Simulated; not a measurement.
Band alignment of van der Waals layers

Plane-wave DFT, PBE (D3 dispersion in the geometry where needed), scalar-relativistic PAW potentials, cutoff 420 eV, no spin-orbit coupling; no spin polarisation. Each layer was relaxed alone in vacuum; layers built from a prototype may never have been made or may have a lower form. Levels count down from the vacuum level.

| layer | valence top (eV) | conduction bottom (eV) |
| --- | --- | --- |
| SnSe₂ (P-3m1 as a slab) | 5.96 | 5.19 |
| SnO (P4/nmm as a slab) | 5.40 | 2.36 |
| P (Pmna as a slab) | 4.92 | 4.19 |
| BAs (P-6m2 as a slab, built from a prototype) | 4.90 | 4.14 |

Line the vacuum levels up. What type is each pair, where do electrons and holes collect, and what gap is left across the pair?

```tsv
pair	type	electrons	holes	highest valence top to lowest conduction bottom (eV)
SnSe₂ / SnO	II (staggered), close call	SnSe₂	SnO	0.21
SnSe₂ / P	III (broken)	SnSe₂	P	-0.27
SnSe₂ / BAs	III (broken)	SnSe₂	BAs	-0.29
SnO / P	I (straddling)	P	P	0.73
SnO / BAs	I (straddling)	BAs	BAs	0.76
P / BAs	II (staggered), close call	P	BAs	0.71
```

Electrons fall to the conduction band that lies deepest under vacuum, holes rise to the shallowest valence band. Type II parts the carriers (detectors, tunnel transistors once the gap left is small), type I gathers them (emitters), and in type III charge moves over until a dipole builds up, so the rule fails there. It holds best for weak coupling; no stack was computed, and quasiparticle corrections widen the gap of a free layer by about 1 eV or more. That can turn type III into II. A close call has an offset or a gap across the pair under 0.1 eV in size, or puts a carrier in the layer whose edges move out most (as a rule the one with the wider gap) by a margin that the corrections can undo; such pairs can change type.

Spin-orbit coupling, left out, can lift the valence top by a tenth of an eV or more in selenides, tellurides and layers of other heavy elements.

Cost: about 4.9 core-minutes for the runs cited, on Arm Neoverse V1, Intel Xeon 6975P-C (Granite Rapids), Intel Xeon Processor @ 2.70GHz (shared hosts).